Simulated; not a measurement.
**SrTl: pressure against volume**

SrTl, Pm-3m, a = 4.021 Å. The structure is a COD entry; whether it is the stable form wasn't checked. The program: PBEsol, PAW, 420 eV, Γ-centred 10×10×10 mesh on 2 atoms, Gaussian smearing 0.10 eV; no spin polarisation. Symmetry fixes shape and atoms, so the cell is only scaled; pressure is positive in compression.

```tsv
V (Å³/atom)	P (GPa)
28.615	5.20
29.591	3.54
30.566	?
31.542	0.98
32.517	0.00
33.493	-0.83
34.468	-1.52
35.769	-2.29
```

Task: Take V0 = 32.517 Å³/atom, fit the third-order Birch–Murnaghan form to the other rows, and predict the missing pressure.

Result: With the Eulerian strain f = ½[(V0/V)^(2/3) − 1] and y = P/[3f(1 + 2f)^(5/2)], the form is the line y = B0 + 1.5 B0 (B0′ − 4) f. Rows (f, y): 0.04448, 31.5; 0.03244, 31.1; 0.01025, 30.3; -0.00976, 29.8; -0.01905, 29.3; -0.03078, 29.1. Means f = 0.004597, y = 30.183; Σ(Δf)² = 0.004415, ΣΔfΔy = 0.1434; the slope is their ratio. y = 30.03 + 32.49 f GPa, so B0 = 30.0 GPa and B0′ = 4 + 2 × (32.49)/(3 × 30.03) = 4.72. At V = 30.566, f = 0.02106, y = 30.71 and P = 2.15 GPa. The run gave 2.15 GPa, the same to the digits shown.

Spin–orbit coupling is left out, which can shift energies with elements as heavy as these.

Wall time of the runs with 2 atoms in the input, where recorded: PBEsol single point (7 runs), 2.7 to 3.3 s each on one thread of Arm Neoverse V2; PBEsol cell relaxation, 16 s on one thread of Arm Neoverse V1. Each time covers all that its run computed. The hosts were shared with other jobs. The program was a development build.
